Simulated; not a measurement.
Input and command of a calculation (plane waves; scalar-relativistic PAW potentials unless the input names others):

```yaml
crystal:
  lattice:
    - [3.714637642, 0.0, 0.0]
    - [0.0, 3.714637642, 0.0]
    - [0.0, 0.0, 4.5025331864]
  atoms:
    - { symbol: Sn, position: [0.0, 0.5, 0.2502482309] }
    - { symbol: Sn, position: [0.5, 0.0, 0.7497517691] }
    - { symbol: O, position: [0.5, 0.5, 0.0] }
    - { symbol: O, position: [0.0, 0.0, 0.0] }
basis:
  ecutwfc: 420
kpoints:
  mp_grid: { grid: [12, 12, 10] }
hamiltonian:
  xc: pbe
scf:
  occupations: { method: gaussian, width: 0.1 }
  convergence: { dr2_threshold: 1.0e-14 }
  max_iter: 50
output:
  forces: true
  eigenvalues: true
  stress: true
relax:
  adjacent_minimum: "off"
  f_tol: 0.008
  max_steps: 50
  cell: { stress_tol: 0.08, p_target: 12.0 }
```

```bash
dft run input.yaml --threads 1 --pin off --max-ram 2560MiB --backend cpu --events-out ev --progress --plain --runs-dir out
```

Abridged log:
```
Basis set: ecut = 420 eV, 1231 PW (Γ), exchange–correlation on 50×50×64 points (8 copies of the dense FFT grid, shifted against one another)
Bands: 24, of which v1, the nominal top of the filled ones, is band 20 counted from 1 (19 counted from 0)
Symmetry: 16 space group operations
k-points: 168 of 1440
SCF iter   1: F=—  HF=-13183.040594 eV  |F-HF|=—  |Δ(HF+E_count)|=         —  Δρ=3.24e-3  dr2=2.13e-3  ethr=1.77e-3  ⟨swp⟩=5.7  Hψ=18167  notcnv=0
SCF iter   2: F=—  HF=-13183.040446 eV  |F-HF|=—  |Δ(HF+E_count)|=   1.48e-4  Δρ=1.68e-3  dr2=7.94e-4  ethr=5.33e-6  ⟨swp⟩=2.2  Hψ=7726  notcnv=0
SCF iter   3: F=—  HF=-13183.040658 eV  |F-HF|=—  |Δ(HF+E_count)|=   2.12e-4  Δρ=6.44e-4  dr2=1.89e-4  ethr=1.98e-6  ⟨swp⟩=2.7  Hψ=6286  notcnv=0
SCF iter   4: F=—  HF=-13183.040687 eV  |F-HF|=—  |Δ(HF+E_count)|=   2.94e-5  Δρ=1.84e-4  dr2=2.54e-5  ethr=4.73e-7  ⟨swp⟩=2.0  Hψ=5341  notcnv=0
SCF iter   5: F=—  HF=-13183.040657 eV  |F-HF|=—  |Δ(HF+E_count)|=   3.00e-5  Δρ=5.89e-5  dr2=2.95e-6  ethr=6.36e-8  ⟨swp⟩=2.2  Hψ=5283  notcnv=0
SCF iter   6: F=—  HF=-13183.040659 eV  |F-HF|=—  |Δ(HF+E_count)|=   1.56e-6  Δρ=2.20e-5  dr2=3.42e-7  ethr=7.37e-9  ⟨swp⟩=2.2  Hψ=6512  notcnv=0
SCF iter   7: F=—  HF=-13183.040659 eV  |F-HF|=—  |Δ(HF+E_count)|=   2.94e-7  Δρ=6.55e-6  dr2=2.70e-8  ethr=8.54e-10  ⟨swp⟩=2.0  Hψ=5410  notcnv=0
SCF iter   8: F=—  HF=-13183.040659 eV  |F-HF|=—  |Δ(HF+E_count)|=   3.65e-8  Δρ=1.66e-6  dr2=1.91e-9  ethr=6.75e-11  ⟨swp⟩=2.4  Hψ=6465  notcnv=0
   ...
SCF iter   1: F=—  HF=-13182.976744 eV  |F-HF|=—  |Δ(HF+E_count)|=         —  Δρ=4.83e-5  dr2=6.10e-8  ethr=9.99e-8  ⟨swp⟩=3.0  Hψ=28397  notcnv=0
SCF iter   2: F=—  HF=-13182.976707 eV  |F-HF|=—  |Δ(HF+E_count)|=   3.74e-5  Δρ=2.43e-5  dr2=1.86e-8  ethr=1.53e-10  ⟨swp⟩=2.8  Hψ=7874  notcnv=0
SCF iter   3: F=—  HF=-13182.976709 eV  |F-HF|=—  |Δ(HF+E_count)|=   2.24e-6  Δρ=9.91e-6  dr2=2.25e-9  ethr=4.64e-11  ⟨swp⟩=2.1  Hψ=4651  notcnv=0
SCF iter   4: F=—  HF=-13182.976709 eV  |F-HF|=—  |Δ(HF+E_count)|=   4.37e-7  Δρ=4.18e-7  dr2=5.86e-11  ethr=5.61e-12  ⟨swp⟩=2.0  Hψ=5694  notcnv=0
SCF iter   5: F=—  HF=-13182.976709 eV  |F-HF|=—  |Δ(HF+E_count)|=  1.35e-10  Δρ=5.23e-8  dr2=1.72e-12  ethr=1.46e-13 (applied; sched 1.00e-12)  ⟨swp⟩=2.0  Hψ=5540  notcnv=0
SCF iter   6: F=—  HF=-13182.976709 eV  |F-HF|=—  |Δ(HF+E_count)|=  1.09e-11  Δρ=1.79e-8  dr2=2.02e-13  ethr=4.31e-15 (applied; sched 1.00e-12)  ⟨swp⟩=2.1  Hψ=7343  notcnv=0
SCF iter   7: F=—  HF=-13182.976709 eV  |F-HF|=—  |Δ(HF+E_count)|=  1.09e-11  Δρ=5.14e-9  dr2=3.20e-14  ethr=5.05e-16 (applied; sched 1.00e-12)  ⟨swp⟩=2.0  Hψ=7281  notcnv=0
SCF iter   8: F=-13182.976709 eV  HF=-13182.976709 eV  |F-HF|=3.64e-12  |Δ(HF+E_count)|=  5.46e-12  Δρ=2.11e-9  dr2=3.23e-15  ethr=1.00e-12  ⟨swp⟩=4.1  Hψ=12770  notcnv=0
SCF 9 converged in 8 iterations: F = -13182.976709 eV  dr2 = 3.23e-15
SCF converged after 8 iterations
Free energy (F): -13182.976709 eV
Harris-Foulkes:  -13182.976709 eV  (|F-HF|=3.64e-12)
Internal energy: -13182.974949 eV  (E = F + TS)
E sigma→0 (E₀):  -13182.975829 eV
Entropy (-TS):   -0.001761 eV (-0.440 meV/atom)
Fermi energy:    12.433821 eV
--- Forces (eV/Å), atoms counted from 1 ---
  atom   1  Sn     0.00000000     0.00000000    -0.00006311
  atom   2  Sn     0.00000000     0.00000000     0.00006311
  atom   3  O      0.00000000     0.00000000     0.00000000
  atom   4  O      0.00000000     0.00000000     0.00000000
--- Stress (GPa, compression-positive) ---
       12.000217       0.000000       0.000000
        0.000000      12.000217       0.000000
        0.000000       0.000000      11.985802
  P = ⅓ Tr σ = 11.9954 GPa (119.954 kbar)
--- Relaxed structure (7 steps of the walk, 7 accepted, 2 SCFs on fresh bases) ---
  F+E_penalty+E_count = -13182.97670944 eV   max|allowed force component| = 6.311e-5 eV/Å   (the final SCF, on the basis selected at the relaxed cell)
  cell:  # Å, volume = 59.9045 Å³
    - [3.72152929, 0.0, 0.0]
    - [0.0, 3.72152929, 0.0]
    - [0.0, 0.0, 4.32530301]
  atoms:
    - { symbol: Sn, position: [0.0, 0.5, 0.26981523] }
    - { symbol: Sn, position: [0.5, 0.0, 0.73018476] }
    - { symbol: O, position: [0.5, 0.5, 0.0] }
    - { symbol: O, position: [0.0, 0.0, 0.0] }
```

One setting here is needlessly strict: a threshold far tighter than needed (scf.convergence.dr2_threshold: not typed → 1e-14). It leaves the result as it was and can only cost iterations: the run converged in 107 SCF iterations over all its steps (reference: 51) with an energy at zero smearing 0.01 meV/atom below the reference's, pressure 12.00 GPa, largest force 0.000 eV/Å, no gap on the mesh. A reference run from the same start on usual settings converged, and the end of its own relaxation has pressure 12.00 GPa, largest force 0.000 eV/Å, no gap on the mesh (its cell was held, or driven to that pressure on purpose).

It took 2.2 min on 1 thread of Intel(R) Xeon(R) Platinum 8488C (Sapphire Rapids) (shared host), peak memory 0.53 GiB.